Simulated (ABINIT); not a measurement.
Runs of ABINIT 10.8.3 (patched build) on WC. Symmetry: Fm-3m, No. 225, cubic system. The conventional cell has a = 4.385 Å, b = 4.385 Å, c = 4.385 Å, α = 90.00°, β = 90.00°, γ = 90.00°. W (site symmetry m-3m) has 6 C at 2.19 Å as nearest neighbours. Around C (site symmetry m-3m) lie 6 W at 2.19 Å. Measurements of this composition are mostly on another form, of space group No. 187.

```csv
task,level,potentials or basis,cell,k mesh,cutoff (eV),fine-grid cutoff,gap on the mesh (eV),pressure (GPa),V0 of scaled cells (Å³/atom),B0 (GPa)
single point,PBE,PseudoDojo NC SR PBE v0.4.1 standard,as given,8 × 8 × 8,844,-,none,-,-,-
equation of state,PBEsol,JTH PAW PBE v2.0,as given,10 × 10 × 10,517,1034.03 eV,-,-,(b),(a)
single point,PBE,JTH PAW PBE v2.0,"atoms moved at random, drawn with an rms of 0.05 Å",10 × 10 × 10,517,1034.03 eV,none,1.0,-,-
single point,PBE,JTH PAW PBE v2.0,as given,10 × 10 × 10,517,1034.03 eV,none,-0.9,-,-
equation of state,LDA,JTH PAW LDA v2.0,as given,10 × 10 × 10,517,1034.03 eV,-,-,10.09,405
```

Alike in all rows: no spin polarisation; smearing fermi-dirac 0.05 eV.

Q: Estimate the missing entries.

A: (a) 386; (b) 10.29.

Caveats: pressures at fixed basis lie under the slope of the energies (some runs); the PAW data sets were made with another functional, which shifts forces and pressure a little (some runs).

A k mesh can miss the band edges, and the runs leave out spin-orbit coupling on W.

A gap of «none» marks a metal or a gap under the smearing width.

Wall time of the runs with 2 atoms in the input: PBE single point (3 runs), 6.6 s to 1.9 min each on 1 to 4 threads or MPI ranks; LDA equation of state, 57 s on one thread; PBEsol equation of state, 91 s on one thread. They ran on Arm Neoverse V1 or Arm Neoverse V2. Launch command of the longest: `abinit run.abi > log 2>&1`. Each time covers all that its run computed. The hosts were shared, so the times are rough.
